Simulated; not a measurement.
What DFT gives for CaMg$_{2}$Bi$_{2}$

```
Ca Mg Bi
1.0
     4.73930    0.00000    0.00000
    -2.36965    4.10435    0.00000
     0.00000    0.00000    7.67662
Ca Mg Bi
1 2 2
Direct
  0.00000 0.00000 0.00000
  0.33330 0.66670 0.63010
  0.66670 0.33330 0.36990
  0.33330 0.66670 0.24130
  0.66670 0.33330 0.75870
```

Method: PBE, no spin polarisation; PAW, plane waves to 420 eV, 8×8×5 Γ-centred mesh, fermi-dirac occupations (width 0.1 eV), atoms fixed.

Q: What is the formation energy?

A: -0.55 eV an atom against the elements' usual phases (free molecules for gases, crystals otherwise, with no correction for O₂ or N₂), so it is bound against them; other compounds may still compete. Relaxing would lower it.

Q: Which element gives electrons and which takes them?

A: Bader charges in e: Ca +1.36, Mg +1.44, Bi -2.11. In the mean Mg gives up most and Bi takes most.

Q: Metal or insulator? Give the gap.

A: The gap is 0.54 eV, direct at the points sampled.

Q: What does the stress say?

A: The pressure is 1.2 GPa (compression positive), so with the atoms held at these fractions the cell would first expand.

Q: What do density and ELF say about some of the short contacts?

A: Mg–Bi at 2.91 Å: least valence density 0.16 e/Å³ and ELF 0.11 there, a closed-shell (ionic or weak) contact. Ca–Bi at 3.30 Å: least valence density 0.11 e/Å³ and ELF 0.12 there, a closed-shell (ionic or weak) contact. Mg–Mg at 3.39 Å: least valence density 0.09 e/Å³ and ELF 0.37 there. Both are smooth PAW fields, read partly inside the augmentation spheres.

Q: Which atom feels the largest force, and which way?

A: The largest is on Bi4 (and as large on other atoms): 0.11 eV/Å, components (0.00, 0.00, -0.11). It makes 110° with the line to a nearest neighbour, Mg3 at 2.91 Å.

Origin: a database entry at a rescaled volume. Caveats: no spin-orbit coupling, which can shift this gap by tenths of an eV.

Cost: the run behind this (5 atoms in its input) took 40 s on one thread (processor not recorded). The program was a development build.
